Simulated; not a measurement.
**HgF: how well frozen cores do**

The same cell of HgF is computed with PAW with frozen cores and datasets made for this crystal, to set the results side by side.

Computed with an electronic-structure code (DFT PBE, scalar-relativistic, unless a step's input says otherwise).

### 1 The system as given

The structure is tetragonal, space group I4/mmm (No. 139). Conventional cell: a = 3.660 Å, b = 3.660 Å, c = 10.900 Å, α = 90.00°, β = 90.00°, γ = 90.00°. Hg (site symmetry 4mm) is surrounded by 1 F at 2.31 Å and 1 Hg at 2.42 Å. Around F (site symmetry 4mm) lie 1 Hg at 2.31 Å.

As a file:

```
CELL_PARAMETERS angstrom
-1.83000 1.83000 5.45000
1.83000 -1.83000 5.45000
1.83000 1.83000 -5.45000
ATOMIC_POSITIONS crystal
Hg 0.11100 0.11100 0.00000
Hg 0.88900 0.88900 0.00000
F 0.32300 0.32300 0.00000
F 0.67700 0.67700 0.00000
```

The cell is a deposited one (Crystallography Open Database entry 9008977); the temperature and pressure of the measurement aren't taken into account, and nothing was relaxed.

Atoms are numbered in the order of the input: Hg1, Hg2, F3, F4.

### 2 PAW with frozen cores

input.yaml

```yaml
crystal:
  lattice:
    - [-1.83, 1.83, 5.45]
    - [1.83, -1.83, 5.45]
    - [1.83, 1.83, -5.45]
  atoms:
    - { symbol: Hg, position: [0.111, 0.111, 0.0] }
    - { symbol: Hg, position: [0.889, 0.889, 0.0] }
    - { symbol: F, position: [0.323, 0.323, 0.0] }
    - { symbol: F, position: [0.677, 0.677, 0.0] }
kpoints:
  mp_grid: { grid: [9, 9, 12] }
  band_path:
    path:
      - [0.0, 0.0, 0.0]
      - [0.0, 0.0, 0.5]
      - [0.25, 0.25, 0.25]
      - [0.0, 0.5, 0.0]
      - [0.0, 0.0, 0.0]
      - [0.5, 0.5, -0.5]
      - [0.2781870213, 0.7218129787, -0.2781870213]
      - [-0.2781870213, 0.2781870213, 0.2781870213]
      - [0.0, 0.0, 0.0]
    npoints: 8
scf:
  occupations: { method: fermi_dirac, width: 0.03 }
hamiltonian:
  xc: pbe
  pseudopotentials: { kind: paw }
output:
  forces: true
  stress: true
  eigenvalues: true
  efg: { contact_densities: true }
  populations: true
  bader: true
  dos: { projected: true, de: 0.2, e_range: [-14, 8] }
```

What it wrote:

```text
Warning: crystal.symmetry: narrowed to the stabiliser of the k-point mesh — unitary ops 16 → 4; excluded 12 operations that carry a point of the 9×9×12 mesh (shift [0, 0, 0]) off the mesh (the run samples exactly the mesh kpoints.mp_grid names, as under crystal.symmetry.detect: false, and its converged state has the mesh's symmetry, not the crystal's; ε∞, the Born charges and the force constants of a linear response (`dielectric:` by the response, `phonons.method: dfpt`) are averaged over those of the crystal's operations that the state keeps within a tolerance, where `mesh_tensors`, `unaveraged_element` or `gamma_mean_max_change_ev_ang2` stands beside them; a row that `dielectric.field_direction` solves alone is averaged likewise, with nothing beside; a Γ-centred mesh of equal divisions is mapped onto itself by every operation and keeps the whole group, as does a half-shifted one under kpoints.further_shifts: images)
basis.fft_grid_basis auto: the FFT boxes are laid along the combinations [[1, 0, 1], [0, 1, 1], [0, 0, 1]] of the cell's own vectors, 3.660, 3.660 and 6.033 Å long. The dense box has 25×25×45 points. Along the cell's own vectors, as sized, it would have 45×45×45, 3.24 times as many. Of the 16 symmetry operations that the crystal satisfies within crystal.symmetry.tolerance (time reversal apart; of a slab, those that keep its plane) the dense box along the cell's own vectors carries 16, and the one as laid loses 12 of those. basis.fft_grid_basis: typed keeps the cell's own vectors: state it where this run's energies or levels are differenced outside the engine with another run's, or held beside a run that keeps those vectors.
Hg: output.efg is read without spin–orbit coupling, which moves field gradients at and beside such atoms by some per cent and up to a factor of two; PAW files take it under magnetization.noncollinear and magnetization.spin_orbit
Engine: dft
Pseudopotentials: kind: paw
Pseudopotential: Hg, paw, valence charge 20, recommended cutoff 420 eV (normal)
Pseudopotential: F, paw, valence charge 7, recommended cutoff 420 eV (normal)
Functional definition: PBE
  parameter kappa = 0.804
  parameter beta = 0.06672455060314922
  exchange = pbe_x(kappa = kappa, mu = beta*pi^2/3)
  correlation = pbe_c(beta = beta)
Crystal: 4 atoms, lattice volume = 73.006 Å³
Basis set: ecut = 420 eV, 1407 PW (Γ), FFT grids on a1+a3, a2+a3, a3, exchange–correlation on 50×50×90 points (8 copies of the dense FFT grid, shifted against one another)
Bands: 33, of which v1, the nominal top of the filled ones, is band 27 counted from 1 (26 counted from 0)
Symmetry: 4 space group operations
k-points: 275 of 972
Non-local potential: Hg, projectors of the file, l = 0: 3, l = 1: 2, l = 2: 2, l = 3: 1
Non-local potential: F, projectors of the file, l = 0: 2, l = 1: 2, l = 2: 1
PAW form: soft (Blöchl's): semilocal exchange-correlation on the pseudo side does not see the compensation charge
PAW one-centre angular grid: Hg, 590 points (default); XC on 64 Gauss nodes
PAW one-centre angular grid: F, 110 points (default); XC on 64 Gauss nodes
Initial density: superposition of atomic densities (neutral atoms: chi_scale 0, normalization atom), corrected by the library's trained network
Initial wavefunctions: pseudopotential atomic-orbital guess
Functional: x = pbe(κ = 0.804, μ = 0.2195149727645171), c = pbe(β = 0.06672455060314922)
SCF iter   1: F=—  HF=-29242.584433 eV  |F-HF|=—  |Δ(HF+E_count)|=         —  Δρ=3.09e-3  dr2=4.13e-3  ethr=1.77e-3  ⟨swp⟩=6.0  Hψ=35399  notcnv=0  defer=5
preconditioner: auto → Resta (q_TF=auto, 2.595 Å⁻¹)  ε∞=5.0  [insulator: Δε(μ)=1.462 eV  Ē_g=13.317 eV  σ=0.030 eV  W_gap=1.00  n_scr=24 (ndim 8)  ℏωp=26.8 eV  f_vac=0.097  D(μ)=0.00/eV (n_scr^D=0)  ε∞_Penn≈5.0]
SCF iter   2: F=—  HF=-29242.587042 eV  |F-HF|=—  |Δ(HF+E_count)|=   2.61e-3  Δρ=1.30e-3  dr2=8.66e-4  ethr=7.64e-6  ⟨swp⟩=2.7  Hψ=17209  notcnv=0  defer=221
SCF iter   3: F=—  HF=-29242.587015 eV  |F-HF|=—  |Δ(HF+E_count)|=   2.62e-5  Δρ=4.51e-4  dr2=1.42e-4  ethr=1.60e-6  ⟨swp⟩=2.0  Hψ=13335  notcnv=0  defer=221
SCF iter   4: F=—  HF=-29242.587009 eV  |F-HF|=—  |Δ(HF+E_count)|=   6.17e-6  Δρ=1.68e-4  dr2=1.87e-5  ethr=2.63e-7  ⟨swp⟩=2.2  Hψ=12187  notcnv=0  defer=221
SCF iter   5: F=—  HF=-29242.586958 eV  |F-HF|=—  |Δ(HF+E_count)|=   5.13e-5  Δρ=9.08e-5  dr2=5.59e-6  ethr=3.46e-8  ⟨swp⟩=2.0  Hψ=13900  notcnv=0  defer=221
SCF iter   6: F=—  HF=-29242.586958 eV  |F-HF|=—  |Δ(HF+E_count)|=   7.39e-8  Δρ=2.14e-5  dr2=3.48e-7  ethr=1.04e-8  ⟨swp⟩=2.1  Hψ=11413  notcnv=0  defer=221
SCF iter   7: F=-29242.586958 eV  HF=-29242.586958 eV  |F-HF|=8.73e-11  |Δ(HF+E_count)|=   2.74e-7  Δρ=6.93e-6  dr2=2.90e-8  ethr=1.85e-10  ⟨swp⟩=8.1  Hψ=37010  notcnv=0
SCF 1 converged in 7 iterations: F = -29242.586958 eV  dr2 = 2.90e-8
NSCF: frozen V_eff on 65 k-points
SCF converged after 7 iterations
Free energy (F): -29242.586958 eV
Harris-Foulkes:  -29242.586958 eV  (|F-HF|=8.73e-11)
Internal energy: -29242.586958 eV  (E = F + TS)
E sigma→0 (E₀):  -29242.586958 eV
Fermi energy:    8.695512 eV
--- Per-component energies (eV) ---
  E_band       = -963.028485
  E_kinetic    = 1618.623628
  E_local      = -6826.882296  (includes V_loc(G=0)·N_el)
  E_nonlocal   = 295.080308
  E_hartree    = 2846.401057
  E_xc         = -598.708446
  E_vxc        = -726.675082  (∫ρ·V_xc dr)
  E_paw        = -20290.658926  (= ΣΔE_a)
  E_vpaw       = -1015.988422  (= ΣTr[D̂ρ^β])
  E_aug_tail   = 0.006057  (compensation charges beyond the density's cutoff)
  E_ewald      = -6286.448340
  E_smearing   = -0.000000  (= −TS)
  E_closure    = -0.000000  (closes the sum)
  Σ components = -29242.586958   (vs F -29242.586958, Δ=0.00e0)
--- Forces (eV/Å), atoms counted from 1 ---
  atom   1  Hg    -0.00000289    -0.00000289     2.55380362
  atom   2  Hg     0.00000289     0.00000289    -2.55380362
  atom   3  F      0.00000201     0.00000201    -0.66753424
  atom   4  F     -0.00000201    -0.00000201     0.66753424
  max |Σ_I F_I| component: 1.11e-16 eV/Å
--- Stress (GPa, compression-positive) ---
        2.216346      -0.000042      -0.000002
       -0.000042       2.216346      -0.000002
       -0.000002      -0.000002       7.449594
  P = ⅓ Tr σ = 3.9608 GPa (39.608 kbar)
--- PAW observables at the nuclei: V_zz in 10²¹ V/m², potentials from the cell's mean, atoms counted from 1 ---
  atom   1  Hg V_zz =   -28.829760   η = 0.0000   by run symmetry: allowed
            electrostatic potential = -16790.103738 V   contact ρ = 14129302.664770 e/Å³
  atom   2  Hg V_zz =   -28.829760   η = 0.0000   by run symmetry: allowed
            electrostatic potential = -16790.103738 V   contact ρ = 14129302.664770 e/Å³
  atom   3  F  V_zz =    +5.317689   η = 0.0000   by run symmetry: allowed
            electrostatic potential = -742.420899 V   contact ρ = 3129.713547 e/Å³
  atom   4  F  V_zz =    +5.317689   η = 0.0000   by run symmetry: allowed
            electrostatic potential = -742.420899 V   contact ρ = 3129.713547 e/Å³
--- Band table (eV; the first three rows and the last of 275) ---
  k-point 0: bands = ["-104.6496", "-104.6314", "-53.3997", "-53.1013", "-53.0738", "-53.0738", "-53.0459", "-53.0459", "-13.1611", "-12.8585", "1.1805", "2.7394", "2.7394", "3.0691", "3.3533", "3.6429", "3.6504", "3.6504", "3.9294", "4.2694", "4.2985", "4.6194", "5.6409", "5.9343", "5.9343", "5.9419", "5.9419", "11.4264", "13.9772", "17.8426", "17.8426", "20.5529", "21.0623"]
  k-point 1: bands = ["-104.6496", "-104.6314", "-53.3997", "-53.1013", "-53.0740", "-53.0740", "-53.0461", "-53.0461", "-13.1461", "-12.8631", "1.1928", "2.6981", "2.7210", "3.1074", "3.3276", "3.5458", "3.5502", "3.6762", "3.9750", "4.2806", "4.3088", "4.6385", "5.3385", "5.9333", "5.9434", "6.0635", "6.4621", "11.5294", "14.1029", "17.1298", "17.1751", "19.6169", "20.7207"]
  k-point 2: bands = ["-104.6496", "-104.6314", "-53.3995", "-53.1014", "-53.0746", "-53.0745", "-53.0465", "-53.0465", "-13.1063", "-12.8767", "1.2251", "2.5856", "2.6785", "3.2131", "3.2700", "3.3195", "3.4346", "3.7399", "4.0141", "4.2462", "4.3868", "4.6550", "5.3009", "5.9219", "5.9361", "6.3685", "7.0651", "11.8068", "14.4028", "15.9211", "16.1324", "18.5374", "19.2873"]
  k-point 274: bands = ["-104.6496", "-104.6315", "-53.3989", "-53.1022", "-53.0742", "-53.0741", "-53.0458", "-53.0457", "-13.1417", "-12.8690", "1.3788", "2.4537", "2.4543", "3.0107", "3.0933", "3.4424", "3.6337", "3.7428", "3.8440", "4.2938", "4.2991", "5.4718", "5.5348", "5.5618", "5.9757", "6.3508", "7.0798", "9.3665", "16.0409", "17.5483", "17.7544", "20.5221", "20.6288"]
--- Löwdin populations: 4 sites ---
  site symbol       q [e]
     0     Hg     19.1451
     1     Hg     19.1451
     2      F      7.7040
     3      F      7.7040
  spilling = 0.005590 (of n_electrons = 54.000000)
--- Bader charges: 4 sites ---
  site symbol  charge [e]  shift [e]
     0     Hg      0.6953     0.0005
     1     Hg      0.6954     0.0005
     2      F     -0.6954     0.0005
     3      F     -0.6953     0.0005
  estimated error of the sums over rays = 1.4e-4 e
```

Run time: 53 s. Hardware: 1 thread, shared host.

Result: pressure 3.96 GPa; gap 1.36 eV, indirect from P–N to M; largest force 2.554 eV/Å; Vzz Hg1 -28.8, F3 5.3 (10²¹ V/m²).

At the corners of the path (eV, zero at the valence-band top):

```
point  band 24  band 25  band 26  band 27  band 28  band 29  band 30
    Γ    -1.99    -1.99    -1.98    -1.98     3.50     6.05     9.92
    X    -2.22    -2.14    -1.90    -0.15     4.21     5.42     5.63
    P    -2.16    -2.16    -1.94    -0.14     4.16     5.52     5.52
    N    -1.49    -1.47    -1.36    -0.02     3.46     4.72     6.61
    Γ    -1.99    -1.99    -1.98    -1.98     3.50     6.05     9.92
    M    -2.04    -1.95    -1.95    -0.86     1.36     8.09    10.05
    S    -1.59    -1.44    -1.10    -0.17     3.72     4.04     7.62
   S0    -1.59    -1.44    -1.10    -0.17     3.72     4.04     7.62
    Γ    -1.99    -1.99    -1.98    -1.98     3.50     6.05     9.92
```

States per cell, counted by energy window (eV from the valence-band top, on a grid of 0.20 eV):

```
from  to  total  Hg 5d  F 2p  Hg 6s
  -7  -6   2.00   1.63  0.15   0.19
  -6  -5   4.38   4.00  0.30   0.07
  -5  -4  10.80   8.79  1.67   0.29
  -4  -3   6.06   3.84  1.51   0.65
  -3  -2   4.23   0.65  3.30   0.17
  -2  -1   4.76   0.84  3.74   0.12
  -1   0   1.77   0.11  0.75   0.83
   0   1   0.00   0.00  0.00   0.00
   1   2   0.08   0.01  0.01   0.05
   2   3   0.34   0.02  0.07   0.24
   3   4   1.23   0.04  0.19   0.80
   4   5   0.92   0.02  0.09   0.38
   5   6   0.95   0.00  0.03   0.02
```

```
atom  Bader charge (e)  basin volume (Å³)
 Hg1             +0.70              22.93
  F3             -0.70              13.57
```

### 3 Datasets made for this crystal

Edit input.yaml of step 2 so:

```diff
@@ -28,3 +28,3 @@
   xc: pbe
-  pseudopotentials: { kind: paw }
+  pseudopotentials: { kind: all_electron, datasets: crystal }
 output:
@@ -34,4 +34 @@
   efg: { contact_densities: true }
-  populations: true
-  bader: true
-  dos: { projected: true, de: 0.2, e_range: [-14, 8] }
```

What it wrote, cut to the lines that bear on the results:

```text
Warning: crystal.symmetry: narrowed to the stabiliser of the k-point mesh — unitary ops 16 → 4; excluded 12 operations that carry a point of the 9×9×12 mesh (shift [0, 0, 0]) off the mesh (the run samples exactly the mesh kpoints.mp_grid names, as under crystal.symmetry.detect: false, and [...]
Hg: output.efg is read without spin–orbit coupling, which moves field gradients at and beside such atoms by some per cent and up to a factor of two; PAW files take it under magnetization.noncollinear and magnetization.spin_orbit
[...]
Pseudopotentials: kind: all_electron
Pseudopotential: Hg, paw, valence charge 20, recommended cutoff 360 eV (normal), Koelling and Harmon's equation, gaussian nucleus
Pseudopotential: F, paw, valence charge 7, recommended cutoff 360 eV (normal), Koelling and Harmon's equation, gaussian nucleus
[... 1 set-up line as earlier in the session ...]
[...]
Crystal: 4 atoms, lattice volume = 73.006 Å³
[...]
       -0.000008       2.202856      -0.000003
       -0.000003      -0.000003       7.468712
  P = ⅓ Tr σ = 3.9581 GPa (39.581 kbar)
  It holds what live shells' own plane waves past their cutoff add
--- PAW observables at the nuclei: V_zz in 10²¹ V/m², potentials from the cell's mean, atoms counted from 1 ---
  atom   1  Hg V_zz =   -28.332015   η = 0.0000   by run symmetry: allowed
            electrostatic potential = -16789.976963 V   contact ρ = 14120582.105083 e/Å³
  atom   2  Hg V_zz =   -28.332015   η = 0.0000   by run symmetry: allowed
            electrostatic potential = -16789.976963 V   contact ρ = 14120582.105083 e/Å³
  atom   3  F  V_zz =    +5.292259   η = 0.0000   by run symmetry: allowed
            electrostatic potential = -742.437717 V   contact ρ = 3130.707519 e/Å³
  atom   4  F  V_zz =    +5.292259   η = 0.0000   by run symmetry: allowed
            electrostatic potential = -742.437717 V   contact ρ = 3130.707519 e/Å³
--- Band table (eV; the first three rows and the last of 275) ---
  k-point 0: bands = ["-11.1249", "-10.8223", "3.2185", "4.7742", "4.7742", "5.0979", "5.3820", "5.6709", "5.6848", "5.6848", "5.9573", "6.3027", "6.3333", "6.6553", "7.6744", "7.9692", "7.9692", "7.9764", "7.9764", "13.4608"]
[...]
```

Run time: 1.9 min. Hardware: 1 thread, shared host.

In short: pressure 3.96 GPa; gap 1.36 eV, indirect from P–N to M; largest force 2.566 eV/Å; Vzz Hg1 -28.3, F3 5.3 (10²¹ V/m²).

```
atom  contact density (e/Å³)
 Hg1            1.412058e+07
  F3                3130.708
```

### 4 Comparison

Highest filled and lowest empty level at the labelled points (eV from each run's valence-band top):

```
point  PAW top  PAW bottom  crystal datasets top  crystal datasets bottom
    Γ    -1.98        3.50                 -1.98                     3.50
    X    -0.15        4.21                 -0.15                     4.22
    P    -0.14        4.16                 -0.14                     4.17
    N    -0.02        3.46                 -0.02                     3.46
    Γ    -1.98        3.50                 -1.98                     3.50
    M    -0.86        1.36                 -0.86                     1.36
    S    -0.17        3.72                 -0.17                     3.72
   S0    -0.17        3.72                 -0.17                     3.72
    Γ    -1.98        3.50                 -1.98                     3.50
```

| method | pressure (GPa) | gap (eV) | largest force (eV/Å) | Vzz Hg1 (10²¹ V/m²) | Vzz F3 (10²¹ V/m²) | SCF cycles, all passes |
| --- | --- | --- | --- | --- | --- | --- |
| PAW | 3.96 | 1.36 | 2.554 | -28.83 | 5.32 | 7 |
| crystal datasets | 3.96 | 1.36 | 2.566 | -28.33 | 5.29 | 10 |

### 5 Outcome

| quantity | value |
| --- | --- |
| pressure | PAW 3.96, crystal datasets 3.96 GPa |
| gap (PAW) | 1.36 eV, indirect from P–N to M |
| largest force | PAW 2.554, crystal datasets 2.566 eV/Å |
| Bader charges (PAW) | Hg1 +0.70, F3 -0.70 e |

The pressure of 4.0 GPa pushes the cell to expand, with the atoms held in place. The gap is 1.36 eV, indirect from P–N to M. Spin-orbit coupling is left out, though the cell holds Hg; it can shift such gaps by tenths of an eV. The field gradient at Hg1, the largest by crystal datasets, is -28.83 by PAW and -28.33 by crystal datasets (10²¹ V/m²), within 5 %. No spin–orbit coupling: at heavy atoms the gradients can be off by tens of per cent for that reason. The k mesh doesn't keep the crystal's whole symmetry, which leaves small spurious terms.

These are semilocal Kohn-Sham gaps, which aren't the measured quantity. Such gaps usually fall short of the measured ones; spin-orbit coupling, left out here, narrows gaps with Hg, so the two errors partly cancel.
